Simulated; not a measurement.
# RbClO4: how the settings move a single-point run

Aim: see which settings change the result for RbClO4, by how much, and at what cost.

Method: reference: DFT, r2SCAN, all-electron LAPW, scalar-relativistic.

### Step 1. The system as given

Symmetry: F-43m, No. 216, cubic system. Conventional cell: a = 7.650 Å, b = 7.650 Å, c = 7.650 Å, α = 90.00°, β = 90.00°, γ = 90.00°. Rb (site symmetry -43m) is surrounded by 12 O at 3.17 Å. Around Cl (site symmetry -43m) lie 4 O at 1.68 Å. Around O (site symmetry 3m) lie 1 Cl at 1.68 Å.

As a file:

```
Rb Cl O
1.0
     0.00000    3.82500    3.82500
     3.82500    0.00000    3.82500
     3.82500    3.82500    0.00000
Rb Cl O
1 1 4
Cartesian
  3.8250 3.8250 3.8250
  0.0000 0.0000 0.0000
  0.9716 0.9716 0.9716
  0.9716 2.8535 2.8535
  2.8535 2.8535 0.9716
  2.8535 0.9716 2.8535
```

### Step 2. The reference run

Contents of input.yaml:

```yaml
crystal:
  lattice:
    - [0.0, 3.825, 3.825]
    - [3.825, 0.0, 3.825]
    - [3.825, 3.825, 0.0]
  atoms:
    - { symbol: Rb, position: [0.5, 0.5, 0.5] }
    - { symbol: Cl, position: [0.0, 0.0, 0.0] }
    - { symbol: O, position: [0.127, 0.127, 0.127] }
    - { symbol: O, position: [0.619, 0.127, 0.127] }
    - { symbol: O, position: [0.127, 0.127, 0.619] }
    - { symbol: O, position: [0.127, 0.619, 0.127] }
kpoints:
  mp_grid: { grid: [5, 5, 5] }
  band_path:
    path:
      - [0.0, 0.0, 0.0]
      - [-0.5, -0.5, 0.0]
      - [-0.375, -0.375, 0.25]
      - [-0.375, 0.0, 0.375]
      - [0.0, 0.0, 0.0]
      - [0.0, 0.0, 0.5]
      - [-0.5, -0.25, 0.25]
      - [-0.5, -0.5, 0.0]
    npoints: 14
scf:
  occupations: { method: fermi_dirac, width: 0.01 }
hamiltonian:
  xc: r2scan
  pseudopotentials: { kind: all_electron, lapw: { basis_error: 0.001 } }
output:
  forces: true
  stress: true
  eigenvalues: true
  fatbands: true
  populations: true
  dos: { projected: true, de: 0.2, e_range: [-14, 8] }
```

Run with:

```sh
> dft run input.yaml --threads 2 --pin off --max-ram 5120MiB --backend cpu --events-out ev --progress --plain --runs-dir out
```

### Step 3. Variant: mp_grid.grid [3, 3, 3], accuracy low

Changes to input.yaml since step 2:

```diff
@@ -13,3 +13,3 @@
 kpoints:
-  mp_grid: { grid: [5, 5, 5] }
+  mp_grid: { grid: [3, 3, 3] }
   band_path:
@@ -34,4 +34,3 @@
   eigenvalues: true
-  fatbands: true
   populations: true
-  dos: { projected: true, de: 0.2, e_range: [-14, 8] }
+accuracy: low
```

Q: Predict the outcome of this session. Wanted: for each run, ending; energy change; pressure; gap; force.

**Answer**, as computed:

```csv
run,ending,energy change,pressure (GPa),gap (eV),force (eV/Å),cycles,time
reference,converged,0,-14.8,1.71,5.25,9,70 s
"1: mp_grid.grid [3, 3, 3], accuracy low",converged,+1.9 meV/atom,-14.8,1.71,5.28,9,45 s
```

Times don't compare one to one where runs were asked for different outputs or read a saved state (see the inputs); cycles may leave out searches for a lower state.

Residual by cycle in the longest SCF loop of each run; runs are numbered as in the table. The quantity is the density residual dr2, in eV.

```csv
cycle,reference,run 1
1,21.9,21.9
2,0.888,0.885
3,0.287,0.287
4,0.0153,0.0152
5,0.00163,0.00162
6,9.2e-5,9.1e-5
7,7.5e-6,7.4e-6
8,1.4e-6,1.3e-6
9,7.2e-8,7.4e-8
```

**Reading.** Changing the k-point mesh and accuracy level moves the energy by +1.9 meV/atom, and the largest force goes from 5.25 to 5.28 eV/Å. The structure is not at rest: the sound run finds -15 GPa, so these are no properties of the relaxed crystal. 

The gaps are Kohn-Sham values of a semilocal functional, not quasiparticle or optical gaps. Such gaps usually fall short of the measured ones.

Cost: of two timed runs behind this (inputs of 6 atoms), the shorter took 45 s of wall time and the longer 70 s, on 2 threads of Intel Xeon 6975P-C (Granite Rapids). The hosts were shared, so the times are rough. The program was a development build.
